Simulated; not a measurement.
## Find the missing element

Cell vectors (Å):

```
0.0000 2.4342 2.4342
2.4342 0.0000 2.4342
2.4342 2.4342 0.0000
```

```csv
atom,a,b,c
X,0.0000,0.0000,0.0000
S,0.7500,0.7500,0.7500
```

These are results of r²SCAN, all-electron LAPW, scalar-relativistic, not measurements. k mesh 10×10×10, strains of ±0.005, fixed occupations.

Elastic constants of a crystal by Kohn-Sham DFT: slopes of the stress over finite engineering strains of the given cell, Voigt indices, Cartesian axes as in the cell vectors.

| index | elastic (GPa) |
| --- | --- |
| 11 | 164.9 |
| 12 | 63.9 |
| 44 | 87.4 |

Question: All X atoms are one element. Which one was computed?

Answer: Be; the crystal is BeS (F-43m).

Limits of these numbers: constants at zero field, no piezoelectric stiffening.

Time and hardware: a run of the r2SCAN elastic-constant calculation behind this (2 atoms in its input) took 2.3 min of wall time on one thread of Arm Neoverse V2, with a peak memory of 0.38 GiB. The host was shared with other jobs. The program was a development build.
